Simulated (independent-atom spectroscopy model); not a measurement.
Calculated for a thin film: kinematic factor at the mean atomic weight, Rutherford cross section in the laboratory frame with L'Ecuyer screening, area = atoms × cross section. Energy loss, isotope splitting and nuclear resonances are left out, resolution is ideal, and atoms about as light as the ion give no peak. Conditions: 2.3 MeV ⁴He ions, scattering angle 120°.

Problem. Which composition gives this spectrum?

```tsv
energy (keV)	relative intensity
1066	4.9
1690	87.9
1979	100.0
```

In this model the signal per atom, relative to the largest, is 0.0489 for the peak at 1066, 0.293 for the peak at 1690, 1.00 for the peak at 1979.

A. K₃BrO
B. K₂Br₂O
C. K₂Br₂O₃
D. K₄Br₂O

Solution. A. Assignments: 1066 O, 1690 K, 1979 Br. Intensity over signal per atom gives O 4.9/0.0489 ≈ 100, K 87.9/0.293 ≈ 300, Br 100.0/1.00 ≈ 100, in the ratio 1 : 3 : 1.
